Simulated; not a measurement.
ZnSe (F-43m), a sublattice moved along a line

These are results of DFT LDA, scalar-relativistic, plane waves, PAW, not measurements. Cutoff 420 eV, Γ-centred 8×8×8 k-points, cold smearing of 0.02 eV. No spin polarisation. Energies are free energies at this smearing, counted from the undisturbed cell; pressure is positive in compression.

The undisturbed cell (as given, not relaxed at this level; it stands at -3.4 GPa):

```xyz
2
Lattice="0.0000 2.8338 2.8338 2.8338 0.0000 2.8338 2.8338 2.8338 0.0000" Properties=species:S:1:pos:R:3 pbc="T T T"
Zn    0.0000    0.0000    0.0000
Se    4.2507    4.2507    4.2507
```

Every Se atom is moved by x along the Cartesian unit vector (0.000, -0.707, -0.707); the cell and all other atoms stay fixed.

```tsv
x (Å)	ΔE (meV/cell)	force along x on the moved atoms (eV/Å)	pressure (GPa)	gap on the mesh (eV)
-0.2000	?	1.10	-2.3	?
-0.1000	26.1	0.53	-3.1	0.94
0.0000	0.0	0.00	-3.4	1.03
0.0250	1.6	-0.13	-3.4	1.00
0.0500	6.5	?	-3.3	?
0.0750	14.6	-0.39	-3.2	0.96
0.1250	41.0	-0.66	-3.0	0.92
0.1500	59.3	-0.80	-2.8	0.91
0.1750	81.2	-0.95	-2.6	0.90
```

By symmetry 0.2000 repeats -0.2000, -0.1500 repeats 0.1500, 0.1000 repeats -0.1000, -0.0500 repeats 0.0500 in energy; the slope of the energy along the path changes sign there.

(1) Give the withheld values.

Answers

(1) ΔE (meV/cell) at x (Å) = -0.2000: 106.8; gap on the mesh (eV) at x (Å) = -0.2000: 0.89; force along x on the moved atoms (eV/Å) at x (Å) = 0.0500: -0.26; gap on the mesh (eV) at x (Å) = 0.0500: 0.98.

Cost: 9 runs of about 1.4 core-minutes in all, on Arm Neoverse V1 (shared hosts).